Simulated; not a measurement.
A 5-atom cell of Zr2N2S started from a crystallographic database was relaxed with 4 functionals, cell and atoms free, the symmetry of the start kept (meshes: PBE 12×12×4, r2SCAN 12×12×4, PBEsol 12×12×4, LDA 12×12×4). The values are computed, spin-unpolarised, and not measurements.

The PBEsol result:
Space group P-3m1 (No. 164). a = 3.593 Å, b = 3.593 Å, c = 6.369 Å, α = 90.00°, β = 90.00°, γ = 120.00°

| atom | site | symmetry | x | y | z |
| --- | --- | --- | --- | --- | --- |
| Zr | 2d | 3m. | 0.6667 | 0.3333 | 0.2950 |
| S | 1a | -3m. | 0.0000 | 0.0000 | 0.0000 |
| N | 2d | 3m. | 0.6667 | 0.3333 | 0.6351 |

The symmetry is P-3m1 (No. 164, trigonal); a = 3.593 Å, c = 6.369 Å in the conventional setting, 14.24 Å³ an atom. Zr has 4 N at 2.12–2.17 Å and 3 S at 2.80 Å; S has 6 Zr at 2.80 Å; N has 4 Zr at 2.12–2.17 Å.

(1) Order the functionals by the relaxed volume, smallest first.
A. PBEsol
B. LDA
C. r2SCAN
D. PBE

(2) What lattice does PBE give?

(3) What lattice does LDA give?

(4) Held at the r2SCAN cell, what mean stress do LDA and PBE find, and does its sign point to their own minimum?

Answers

(1) B (13.96 Å³/atom), A (14.24 Å³/atom), C (14.60 Å³/atom), D (14.69 Å³/atom).

(2) a = 3.627 Å, c = 6.450 Å; the volume differs by +3.2 % from PBEsol's. Zr is surrounded by 4 N at 2.14–2.18 Å and 3 S at 2.83 Å; S is surrounded by 6 Zr at 2.83 Å; N is surrounded by 4 Zr at 2.14–2.18 Å.

(3) a = 3.570 Å, c = 6.323 Å; the volume differs by -2.0 % from PBEsol's. Around Zr lie 4 N at 2.11–2.15 Å and 3 S at 2.78 Å; around S lie 6 Zr at 2.78 Å; around N lie 4 Zr at 2.11–2.15 Å.

(4) Yes. LDA -7.74 GPa, and its relaxed volume is -4.4 % from r2SCAN's; PBE +1.21 GPa, and its relaxed volume is +0.7 % from r2SCAN's. Compression counts positive, so a positive stress asks for a larger cell.

Wall-clock times with 5 atoms in the input: PBE band structure, 4.2 s; LDA single point, 5.6 s; PBE relaxation, 26 s; r2SCAN relaxation, 27 s; PBEsol relaxation, 36 s; LDA relaxation, 38 s. They ran on 2 threads of AMD EPYC 7R13 (Zen 3). Launch command: `dft run input.yaml --threads 2 --pin off --max-ram 29491MiB --backend cpu --events-out ev --progress --plain --runs-dir out`. The times give a sense of scale, and aren't a controlled comparison. The hosts were shared with other jobs. The program was a development build.
